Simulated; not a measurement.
Crystal: CdS.

```xyz
2
Lattice="4.2612 0.0000 0.0000 -2.1306 3.6903 0.0000 0.0000 0.0000 5.8042" Properties=species:S:1:pos:R:3 pbc="T T T"
Cd    0.0000    0.0000    2.5695
S     2.1306    1.2301    2.5208
```

Measurements of this composition are mostly on another form, of space group No. 186.

```yaml
Program: an electronic-structure code
Task: relaxation of cell and atoms
Functional: BLYP
Dispersion: D3(BJ)
Potentials_or_basis: built-in PAW
Cutoff: "420 eV (not typed: the program's choice for these potentials)"
k_mesh: 7 × 7 × 5
Occupations: fermi-dirac, width 0.05 eV
Spin: no spin polarisation
```

At the start: volume 45.64 Å³/atom.

Q: Where does the relaxation end?

A: It ends after 19 steps and the volume is 20.86 Å³/atom (-54.3 %); space group P-6m2 (No. 187, to 0.05 Å).

The path:
```
step  energy change (eV)  largest force (eV/Å)  volume (Å³)
   1              0.0000                0.0086        91.27
   2             -0.0055                0.0092        89.93
   3             -0.0120                0.0106        88.35
   4             -0.0338                0.0159        83.85
   5             -0.0615                0.0240        79.30
   6             -0.0957                0.0367        74.72
   7             -0.1362                0.0557        70.07
   8             -0.1783                0.0825        65.42
   9             -0.2140                0.1298        60.64
  10             -0.2540                0.1610        56.72
  11             -0.2883                0.0106        55.88
  12             -0.3112                0.0404        51.03
  13             -0.3376                0.0994        47.75
  14             -0.3881                0.2493        43.70
  15             -0.4398                0.0912        42.59
  16             -0.4467                0.0103        42.16
  17             -0.4497                0.0015        41.67
  18             -0.4497                0.0002        41.72
  19             -0.4467                0.0002        41.72
```

Final structure:
```
CELL_PARAMETERS angstrom
3.73846 0.00000 0.00000
-1.86923 3.23760 0.00000
0.00000 0.00000 3.44686
ATOMIC_POSITIONS crystal
Cd 0.00000 0.00000 0.68848
S 0.66667 0.33333 0.18852
```

Caveat: the volume moved by over 15 %; the plane-wave basis is chosen anew once the cell has moved, so the energies of steps on either side of that aren't comparable; pairwise dispersion overbinds metals, which lowers pressure and volume; the PAW data sets come from PBE, with cores solved anew for the run's functional, which leaves a small shift of forces and pressure.

Time and hardware: the BLYP+D3(BJ) cell relaxation behind this (2 atoms in its input) took 27 s on 2 threads of Intel Xeon 6975P-C (Granite Rapids), with a peak memory of 0.45 GiB. Launch command: `dft run input.yaml --threads 2 --pin off --max-ram 5632MiB --backend cpu --events-out ev --progress --plain --runs-dir out`. The host was shared, so the time is rough. The program was a development build.
